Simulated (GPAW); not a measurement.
Wanted: an ASE script for a GPAW 26.7.0 run.

- Task: single point
- Functional: PBE
- Potentials or basis: GPAW PAW data sets (gpaw-data 1.2.1)
- Cutoff: 600 eV
- Basis: pw
- k mesh: 8 × 8 × 8
- Occupations: fermi-dirac, width 0.05 eV
- Spin: no spin polarisation
- Maxiter: 150

The structure of ZrPt lies in ZrPt.xyz:

```xyz
2
Lattice="3.3601110000 0.0000000000 0.0000000000 0.0000000000 3.3601110000 0.0000000000 0.0000000000 0.0000000000 3.3601110000" Properties=species:S:1:pos:R:3 pbc="T T T"
Pt     0.0125466545     -0.0012835624     -0.0039145293
Zr     1.6965267641      1.6922762237      1.7058611525
```

The cell comes from a database or a generator and needn't be the stable form of this composition.

The cell isn't the ideal one: atoms moved at random, drawn with an rms of 0.05 Å.

The input as run:

run.py

```python
from ase.dft.bandgap import bandgap
from ase.io import read, write
from ase.units import GPa
from gpaw import GPAW, PW

atoms = read('ZrPt.xyz')

calc = GPAW(mode=PW(600),
            xc='PBE',
            kpts={'size': (8, 8, 8), 'gamma': True},
            occupations={'name': 'fermi-dirac', 'width': 0.05},
            nbands=27,
            convergence={'density': 1e-05, 'energy': 1e-05},
            maxiter=150,
            txt='gpaw.txt')
atoms.calc = calc
energy = atoms.get_potential_energy()
forces = atoms.get_forces()
stress = atoms.get_stress()
calc.write('gs.gpw')
write('result.traj', atoms)
print(f'Energy: {energy:.6f} eV')
print('Forces (eV/A):')
print(forces.round(4))
print('Stress (GPa):', (stress / GPa).round(3))
print('Fermi level:', round(calc.get_fermi_level(), 4), 'eV')
print(f'Gap: {bandgap(calc)[0]:.4f} eV, direct: {bandgap(calc, direct=True)[0]:.4f} eV')
```

Potentials or basis: GPAW PAW data sets (gpaw-data 1.2.1), pw.

Launch:

```console
$ OMP_NUM_THREADS=1 python run.py
```

Results of the run:

| Quantity | Value |
| --- | --- |
| Pressure | -0.9 GPa |
| Largest force | 0.096 eV/Å |
| Band gap on the k mesh | none (metal or under the smearing width) |

It took 2.4 min on 1 thread of Arm Neoverse V1 (shared host), peak memory 0.35 GiB.
